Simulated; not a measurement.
## Si₂N₂O, one structure, two calculations

Cell: a refined structure from the COD, its atoms then relaxed with PBE in this cell.

```cif
data_Si2N2O
_symmetry_space_group_name_H-M 'Cmc2_1'
_symmetry_Int_Tables_number 36
_cell_length_a 8.8690
_cell_length_b 5.4930
_cell_length_c 4.8490
_cell_angle_alpha 90.000
_cell_angle_beta 90.000
_cell_angle_gamma 90.000
loop_
_atom_site_label
_atom_site_type_symbol
_atom_site_symmetry_multiplicity
_atom_site_Wyckoff_symbol
_atom_site_fract_x
_atom_site_fract_y
_atom_site_fract_z
Si Si 8 b 0.1757 0.8472 0.7238
N N 8 b 0.2141 0.8746 0.3766
O O 4 a 0.5000 0.2755 0.7833
```

One atom of each set is listed; the run and its k-mesh use a cell of 10 atoms with edges of 5.22, 5.22, 4.85 Å.

First run. Level of theory: DFT, PBE, plane waves and PAW, scalar-relativistic, 420 eV cutoff, Γ-centred 7×7×6 k-points, Fermi–Dirac smearing 0.02 eV.

| site | V_zz (10²¹ V/m²) | η |
| --- | --- | --- |
| Si | -0.72 | 0.67 |
| N | -4.80 | 0.04 |
| O | 8.82 | 0.10 |

Second run. The same atoms and settings, except that the functional is PBEsol.

Question: Given the first result, estimate the second.

Answer: 

| site | V_zz | η | change of V_zz |
| --- | --- | --- | --- |
| Si | -0.71 | 0.66 | +0.01 |
| N | -4.63 | 0.04 | +0.17 |
| O | 8.63 | 0.09 | -0.19 |

The largest change of V_zz is on O, from 8.82 to 8.63. In per cent, |V_zz| changes by -1 on Si, -4 on N, -2 on O (all sites that start above 0.5).

Time and hardware: of two timed runs behind this (inputs of 10 atoms), the shorter took 7.2 s of wall time and the longer 29 s, on 4 threads of Intel Xeon Platinum 8488C (Sapphire Rapids). Launch command: `dft run input.yaml --threads 4 --pin off --max-ram 8192MiB --backend cpu --events-out ev --progress --plain --runs-dir out`. The hosts were shared, and the program was a development build.
